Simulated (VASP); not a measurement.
# HCl (Fm-3m) in VASP: further runs

One crystal, HCl, is run at these levels: PBE; tasks: single point.

Everything below comes from runs of VASP 6.6.1. Logs are shortened: lines on timing, memory, paths and dates and some standing lists are left out, and cuts for length are marked.

## 1. The cell of the first run

It takes space group Fm-3m (No. 225, cubic). Conventional cell: a = 5.699 Å, b = 5.699 Å, c = 5.699 Å, α = 90.00°, β = 90.00°, γ = 90.00°. H (site symmetry m-3m) has 6 Cl at 2.85 Å as nearest neighbours. Cl (site symmetry m-3m) has 6 H at 2.85 Å as nearest neighbours.

The real solid is made of molecules; this cell is a model form.

## 2. Single point, PBE (strained and moved within the space group)

INCAR

```
PREC     = Accurate       # precision mode
ENCUT    = 520            # plane-wave cutoff, eV
EDIFF    = 1E-6           # SCF threshold, eV
ISMEAR   = 0              # smearing method
SIGMA    = 0.1            # smearing width, eV
LREAL    = False          # projectors in reciprocal space
LASPH    = True           # aspherical terms in the spheres
NELM     = 100            # most SCF steps
ALGO     = Normal         # electronic algorithm
ISIF     = 2              # what is computed and relaxed
LWAVE    = False          # write WAVECAR
LCHARG   = False          # write CHGCAR
GGA      = PE             # functional
NBANDS   = 11             # bands
```

KPOINTS

```
regular mesh
0
Gamma
  14 14 14
```

POSCAR

```
HCl
1.0
    0.0000000000      2.8493542500      2.8493542500
    2.8493542500      0.0000000000      2.8493542500
    2.8493542500      2.8493542500      0.0000000000
H Cl
1 1
Direct
    0.0000000000      0.0000000000      0.0000000000
    0.5000000000      0.5000000000      0.5000000000
```

Potentials or basis: VASP PAW PBE potentials, release 64 (H, Cl).

Run with:

```console
> cat potpaw_PBE.64/H/POTCAR potpaw_PBE.64/Cl/POTCAR > POTCAR
> mpirun -np 1 vasp_std > vasp.out
```

OUTCAR:

```text
PREC = Accurate
   ENCUT = 520
   EDIFF = 1E-6
   ISMEAR = 0
   LREAL = False
   LASPH = True
   NELM = 100
   ISIF = 2
   GGA = PE

 ion  position               nearest neighbor table
   1  0.000  0.000  0.000-
   2  0.500  0.500  0.500-

  LATTYP: Found a face centered cubic cell.
 ALAT       =     5.6987085000

  Lattice vectors:

 A1 = (   0.0000000000,   2.8493542500,   2.8493542500)
 A2 = (   2.8493542500,   0.0000000000,   2.8493542500)
 A3 = (   2.8493542500,   2.8493542500,   0.0000000000)

Analysis of symmetry for initial positions (statically):
=====================================================================
 Subroutine PRICEL returns:
 Original cell was already a primitive cell.

 Routine SETGRP: Setting up the symmetry group for a
 face centered cubic supercell.

 Subroutine GETGRP returns: Found 48 space group operations
 (whereof 48 operations were pure point group operations)
 out of a pool of 48 trial point group operations.

The static configuration has the point symmetry O_h .

Analysis of symmetry for dynamics (positions and initial velocities):
=====================================================================
 Subroutine PRICEL returns:
 Original cell was already a primitive cell.

 Routine SETGRP: Setting up the symmetry group for a
 face centered cubic supercell.

 Subroutine GETGRP returns: Found 48 space group operations
 (whereof 48 operations were pure point group operations)
 out of a pool of 48 trial point group operations.

The dynamic configuration has the point symmetry O_h .

 Subroutine INISYM returns: Found 48 space group operations
 (whereof 48 operations are pure point group operations),
 and found     1 'primitive' translations

----------------------------------------------------------------------------------------

                                     Primitive cell

  volume of cell :      46.2668

  direct lattice vectors                    reciprocal lattice vectors
     0.000000000  2.849354250  2.849354250    -0.175478356  0.175478356  0.175478356
     2.849354250  0.000000000  2.849354250     0.175478356 -0.175478356  0.175478356
     2.849354250  2.849354250  0.000000000     0.175478356  0.175478356 -0.175478356

  length of vectors
     4.029595424  4.029595424  4.029595424     0.303937429  0.303937429  0.303937429

  position of ions in fractional coordinates (direct lattice)
     0.000000000  0.000000000  0.000000000
     0.500000000  0.500000000  0.500000000

  ion indices of the primitive-cell ions
   primitive index   ion index
                 1           1
                 2           2

----------------------------------------------------------------------------------------

 KPOINTS: regular mesh

Automatic generation of k-mesh.
 Grid dimensions read from file:
 generate k-points for:   14   14   14

 Generating k-lattice:

  Cartesian coordinates                     Fractional coordinates (reciprocal lattice)
    -0.012534168  0.012534168  0.012534168     0.071428571  0.000000000  0.000000000
     0.012534168 -0.012534168  0.012534168     0.000000000  0.071428571  0.000000000
     0.012534168  0.012534168 -0.012534168     0.000000000  0.000000000  0.071428571

  Length of vectors
     0.021709816  0.021709816  0.021709816

  Shift w.r.t. Gamma in fractional coordinates (k-lattice)
     0.000000000  0.000000000  0.000000000

 Subroutine IBZKPT returns following result:
 ===========================================

 Found    104 irreducible k-points:

 Following reciprocal coordinates:
            Coordinates               Weight
  0.000000  0.000000  0.000000      1.000000
  0.071429  0.000000  0.000000      8.000000
  0.142857  0.000000  0.000000      8.000000
  0.214286  0.000000  0.000000      8.000000
  0.285714  0.000000  0.000000      8.000000
  0.357143  0.000000  0.000000      8.000000
[... 16 lines left out ...]
  0.214286  0.142857  0.000000     24.000000
  0.285714  0.142857  0.000000     24.000000
 [... further k-points ...]
   k-points           NKPTS =    104   k-points in BZ     NKDIM =    104   number of bands    NBANDS=     11
   number of dos      NEDOS =    301   number of ions     NIONS =      2
   total plane-waves  NPLWV =  27000
   dimension x,y,z NGX =    30 NGY =   30 NGZ =   30
   dimension x,y,z NGXF=    60 NGYF=   60 NGZF=   60
   ions per type =               1   1
   NGX,Y,Z   is equivalent  to a cutoff of  12.38, 12.38, 12.38 a.u.
   NGXF,Y,Z  is equivalent  to a cutoff of  24.75, 24.75, 24.75 a.u.
 SYSTEM =  unknown system
   PREC   = accura    normal or accurate (medium, high low for compatibility)
   ISTART =      0    job   : 0-new  1-cont  2-samecut
   ICHARG =      2    charge: 1-file 2-atom 10-const
   ISPIN  =      1    spin polarized calculation?
   LNONCOLLINEAR =      F non collinear calculations
   LSORBIT =      F    spin-orbit coupling
   LASPH  =      T    aspherical Exc in radial PAW
[... 63 lines left out ...]
      3      -3.0032      1.87798
      4      -3.0032      1.87798
      5      -3.0032      1.87798
      6       7.8325      0.00000
      7       9.6620      0.00000
      8       9.6620      0.00000
      9       9.6620      0.00000
     10      11.7771      0.00000
     11      11.7771      0.00000

 k-point     2 :       0.0714    0.0000    0.0000
  band No.  band energies     occupation
      1     -15.7602      2.00000
      2      -3.5779      2.00000
      3      -3.0103      1.90055
      4      -3.0103      1.90055
      5      -2.6013      0.00004
      6       7.7311      0.00000
      7       9.4268      0.00000
      8       9.6990      0.00000
      9       9.6990      0.00000
     10      11.3483      0.00000
     11      11.3483      0.00000

 k-point     3 :       0.1429    0.0000    0.0000
  band No.  band energies     occupation
      1     -15.7269      2.00000
      2      -4.0549      2.00000
      3      -3.0302      1.94624
      4      -3.0302      1.94624
      5      -2.1683      0.00000
      6       7.3525      0.00000
      7       9.1641      0.00000
      8       9.6797      0.00000
      9       9.6797      0.00000
     10      10.9356      0.00000
     11      10.9356      0.00000

 k-point     4 :       0.2143    0.0000    0.0000
  band No.  band energies     occupation
      1     -15.6780      2.00000
      2      -4.4977      2.00000
      3      -3.0584      1.98009
      4      -3.0584      1.98009
      5      -1.7891      0.00000
      6       6.7385      0.00000
      7       9.2329      0.00000
      8       9.3643      0.00000
      9       9.3643      0.00000
     10      11.0894      0.00000
     11      11.0894      0.00000

 k-point     5 :       0.2857    0.0000    0.0000
  band No.  band energies     occupation
      1     -15.6226      2.00000
      2      -4.8788      2.00000
      3      -3.0891      1.99426
      4      -3.0891      1.99426
      5      -1.4789      0.00000
      6       6.1089      0.00000
      7       8.9449      0.00000
      8       8.9449      0.00000
      9       9.5676      0.00000
     10      11.6447      0.00000
     11      11.6447      0.00000
[... 211 lines left out ...]
 k-point    21 :      -0.0714    0.0714    0.0000
  band No.  band energies     occupation
      1     -15.7413      2.00000
      2      -3.8678      2.00000
      3      -3.0555      1.97774
      4      -3.0074      1.89172
      5      -2.3202      0.00000
      6       7.5566      0.00000
      7       9.0877      0.00000
      8       9.7859      0.00000
      9       9.8226      0.00000
     10      10.6123      0.00000
     11      11.5600      0.00000

 k-point    22 :       0.1429    0.1429    0.0000
  band No.  band energies     occupation
      1     -15.7124      2.00000
      2      -4.0833      2.00000
      3      -3.0993      1.99633
      4      -3.0993      1.99633
      5      -2.0872      0.00000
      6       7.3898      0.00000
      7       8.7628      0.00000
      8       9.7845      0.00000
      9       9.7845      0.00000
     10      10.3691      0.00000
     11      12.0322      0.00000

 k-point    23 :       0.2143    0.1429    0.0000
  band No.  band energies     occupation
      1     -15.6764      2.00000
      2      -4.3352      2.00000
      3      -3.1439      1.99960
      4      -3.1340      1.99932
      5      -1.9009      0.00000
      6       7.1335      0.00000
      7       8.3995      0.00000
      8       9.7859      0.00000
      9      10.0132      0.00000
     10      10.2684      0.00000
     11      12.0698      0.00000

 k-point    24 :       0.2857    0.1429    0.0000
  band No.  band energies     occupation
      1     -15.6288      2.00000
      2      -4.6327      2.00000
      3      -3.1835      1.99996
      4      -3.1702      1.99991
      5      -1.7102      0.00000
      6       6.7306      0.00000
      7       8.1835      0.00000
      8       9.5785      0.00000
      9       9.9535      0.00000
     10      10.7951      0.00000
     11      12.3329      0.00000

 [... further k-points ...]

------------------------ aborting loop because EDIFF is reached ----------------------------------------

  FORCE on cell =-STRESS in cart. coord.  units (eV):
  Direction    XX          YY          ZZ          XY          YZ          ZX
  --------------------------------------------------------------------------------------
  -------------------------------------------------------------------------------------
  Total       -2.3420080     -2.3420080     -2.3420080      0.0000000      0.0000000     -0.0000000
  in kB      -81.1016368    -81.1016368    -81.1016368      0.0000000      0.0000000     -0.0000000
  external PRESSURE =     -81.1016368 kB  Pullay stress =       0.0000000 kB

 VOLUME and BASIS-vectors are now :
 -----------------------------------------------------------------------------
  energy-cutoff  :      520.00
  volume of cell :       46.27
      direct lattice vectors                 reciprocal lattice vectors
     0.000000000  2.849354250  2.849354250    -0.175478356  0.175478356  0.175478356
     2.849354250  0.000000000  2.849354250     0.175478356 -0.175478356  0.175478356
     2.849354250  2.849354250  0.000000000     0.175478356  0.175478356 -0.175478356

 POSITION                                       TOTAL-FORCE (eV/Angst)
 -----------------------------------------------------------------------------------
      0.00000      0.00000      0.00000        -0.000000     -0.000000      0.000000
      2.84935      2.84935      2.84935         0.000000      0.000000      0.000000
 -----------------------------------------------------------------------------------
    total drift:                                0.000000     -0.000000      0.000000

  FREE ENERGIE OF THE ION-ELECTRON SYSTEM (eV)
  ---------------------------------------------------
  free  energy   TOTEN  =        -2.5927507476 eV

  energy  without entropy=       -2.5916813770  energy(sigma->0) =       -2.59221606
```

Wall time 22 s (1 thread of Intel Xeon 6975P-C (Granite Rapids), shared host); peak memory 0.18 GiB.

What came out:

| Quantity | Value |
| --- | --- |
| Free energy | -2.5928 eV |
| Pressure | -8.1 GPa |
| Band gap on the k mesh | none (metal or under the smearing width) |

Levels at points of the mesh, in eV from the Fermi level:
```csv
k point,band 1,band 2,band 3,band 4,band 5,band 6,band 7,band 8
"(0.00, 0.00, 0.00)",-12.88,-0.27,-0.11,-0.11,-0.11,10.73,12.56,12.56
"(0.50, 0.00, 0.00)",-12.63,-2.53,-0.25,-0.25,1.84,8.05,11.21,11.21
"(0.50, 0.50, 0.00)",-12.56,-1.44,-0.59,-0.59,-0.15,9.73,11.54,14.18
```

## 3. Single point, PBE (strained and moved within the space group)

INCAR

```
  ALGO = Fast
  EDIFF = 1E-6
  ENCUT = 520
  GGA = PE
  ISIF = 2
  ISMEAR = 0
  LASPH = True
  LCHARG = False
  LREAL = False
  LWAVE = False
  NBANDS = 11
  NELM = 100
  PREC = Accurate
  SIGMA = 0.1
```

KPOINTS

```
k-points
0
Gamma
  14 14 14
```

POSCAR

```
HCl
1.0
    0.0000000000      2.6639981250      2.6639981250
    2.6639981250      0.0000000000      2.6639981250
    2.6639981250      2.6639981250      0.0000000000
H Cl
1 1
Direct
    0.0000000000      0.0000000000      0.0000000000
    0.5000000000      0.5000000000      0.5000000000
```

Potentials or basis: VASP PAW PBE potentials, release 64 (H, Cl).

Run with:

```console
> cat potpaw_PBE.64/H/POTCAR potpaw_PBE.64/Cl/POTCAR > POTCAR
> mpirun -np 1 vasp_std > vasp.out
```

Wall time 18 s (1 thread of Intel Xeon 6975P-C (Granite Rapids), shared host); peak memory 0.17 GiB.

The run converged. Its results:

- Free energy: -3.0510 eV
- Pressure: -9.2 GPa
- Band gap on the k mesh: none (metal or under the smearing width)

Levels at points of the mesh, in eV from the Fermi level:
```tsv
k point	band 1	band 2	band 3	band 4	band 5	band 6	band 7	band 8
(0.00, 0.00, 0.00)	-13.34	-0.17	-0.07	-0.07	-0.07	12.08	12.74	12.74
(0.50, 0.00, 0.00)	-12.86	-3.36	-0.28	-0.28	2.44	8.16	11.33	11.33
(0.50, 0.50, 0.00)	-12.74	-2.04	-0.80	-0.80	-0.28	9.52	12.80	15.48
```

## 4. Single point, PBE (Cl replaced by Br, lengths x 1.081, strained and moved within the space group)

INCAR

```
SYSTEM = HBr
  PREC = Accurate
  ENCUT = 520
  EDIFF = 1E-7
  ISMEAR = 0
  SIGMA = 0.1
  LREAL = .False.
  LASPH = .True.
  NELM = 100
  ALGO = Fast
  ISIF = 2
  LWAVE = .False.
  LCHARG = .False.
  GGA = PE
  NBANDS = 11
```

KPOINTS

```
regular mesh
0
Gamma
  12 12 12
  0 0 0
```

POSCAR

```
HBr
1.0
    0.0000000000      3.0348831874      3.0348831874
    3.0348831874      0.0000000000      3.0348831874
    3.0348831874      3.0348831874      0.0000000000
H Br
1 1
Direct
    0.0000000000      0.0000000000      0.0000000000
    0.5000000000      0.5000000000      0.5000000000
```

Potentials or basis: VASP PAW PBE potentials, release 64 (H, Br).

Run with:

```console
> cat potpaw_PBE.64/H/POTCAR potpaw_PBE.64/Br/POTCAR > POTCAR
> mpirun -np 1 vasp_std > vasp.out
```

It took 16 s on 1 thread of Intel Xeon 6975P-C (Granite Rapids), shared host; peak memory 0.2 GiB.

The run converged. Its results:

```yaml
Free_energy: -2.2626 eV
Pressure: -6.3 GPa
Band_gap_on_the_k_mesh: none (metal or under the smearing width)
```

Levels at points of the mesh, in eV from the Fermi level:
| k point | band 2 | band 3 | band 4 | band 5 | band 6 | band 7 |
| --- | --- | --- | --- | --- | --- | --- |
| (0.00, 0.00, 0.00) | -0.51 | -0.04 | -0.04 | -0.04 | 9.25 | 11.23 |
| (0.50, 0.00, 0.00) | -2.47 | -0.19 | -0.19 | 1.51 | 7.10 | 10.00 |
| (0.50, 0.50, 0.00) | -1.41 | -0.55 | -0.55 | -0.41 | 8.60 | 10.93 |

## 5. Single point, PBE (all atoms moved at random, cell strained at random)

INCAR

```
  ALGO = Fast
  EDIFF = 1E-6
  ENCUT = 520
  GGA = PE
  ISIF = 2
  ISMEAR = 0
  LASPH = T
  LCHARG = F
  LREAL = F
  LWAVE = F
  NBANDS = 11
  NELM = 100
  PREC = Accurate
  SIGMA = 0.1
```

KPOINTS

```
k-points
0
Gamma
  12 12 12
```

POSCAR

```
HCl
1.0
   -0.0090611250      2.6264122500      2.6348985000
    2.7568541250     -0.0531348750      2.6789722500
    2.6860897500      2.5997216250      0.0176295000
H Cl
1 1
Direct
    0.0073771689     -0.0242356164     -0.0248748858
    0.4926228311      0.5242356164      0.5248748858
```

Potentials or basis: VASP PAW PBE potentials, release 64 (H, Cl).

Run with:

```console
> cat potpaw_PBE.64/H/POTCAR potpaw_PBE.64/Cl/POTCAR > POTCAR
> mpirun -np 1 vasp_std > vasp.out
```

Wall time 2.5 min (1 thread of Intel Xeon 6975P-C (Granite Rapids), shared host); peak memory 0.42 GiB.

The run converged. Its results:

```
Free energy            : -3.1843 eV
Pressure               : -9.4 GPa
Largest force          : 0.958 eV/Å
Band gap on the k mesh : 0.27 eV, indirect (least direct gap 0.34 eV)
```

Forces on the atoms (eV/Å):
```
H   -0.844 -0.293 -0.346
Cl   0.844  0.293  0.346
```

Stress tensor (GPa, compression positive):
```
-10.26   1.33   0.18
  1.33  -9.03   0.46
  0.18   0.46  -8.87
```

Levels at points of the mesh, in eV from the valence-band top:
```csv
k point,band 1,band 2,band 3,band 4,band 5,band 6,band 7,band 8,band 9
"(0.00, 0.00, 0.00)",-13.28,-0.39,-0.06,0.00,0.34,11.86,12.45,12.88,12.95
"(0.50, 0.00, 0.00)",-12.80,-3.31,-0.28,-0.19,2.58,8.25,11.30,11.67,15.10
"(0.00, 0.50, 0.00)",-12.84,-3.33,-0.21,-0.12,2.60,8.37,11.57,11.70,14.96
"(0.50, 0.50, 0.00)",-12.68,-2.00,-1.02,-0.84,0.27,9.49,12.89,14.32,15.82
"(0.00, 0.00, 0.50)",-12.79,-3.24,-0.37,-0.20,2.48,8.24,11.13,11.58,15.09
"(0.50, 0.00, 0.50)",-12.67,-1.98,-1.13,-0.75,0.28,9.46,12.86,14.34,15.91
"(0.00, 0.50, 0.50)",-12.71,-2.27,-0.72,-0.70,0.28,9.68,12.35,15.33,15.83
"(0.50, 0.50, 0.50)",-12.81,-3.20,-0.32,-0.20,2.42,8.34,11.20,11.54,14.91
```

A k mesh can miss the band edges.

## 6. Summary

```csv
potentials or basis,cell,k mesh,further INCAR settings,gap on the mesh (eV),pressure (GPa)
"VASP PAW PBE potentials, release 64 (H, Cl)",strained and moved within the space group,14 × 14 × 14,ALGO = Fast; EDIFF = 1e-06; NBANDS = 11,none,-9.2
"VASP PAW PBE potentials, release 64 (H, Br)","Cl replaced by Br, lengths x 1.081, strained and moved within the space group",12 × 12 × 12,ALGO = Fast; EDIFF = 1e-07; NBANDS = 11,none,-6.3
"VASP PAW PBE potentials, release 64 (H, Cl)","all atoms moved at random, cell strained at random",12 × 12 × 12,ALGO = Fast; EDIFF = 1e-06; NBANDS = 11,0.27,-9.4
```

Alike in all rows: task single point; level PBE; no spin polarisation; cutoff (eV) 520; smearing gaussian 0.1 eV.

Absolute energies hang on the potentials; compare differences alone.
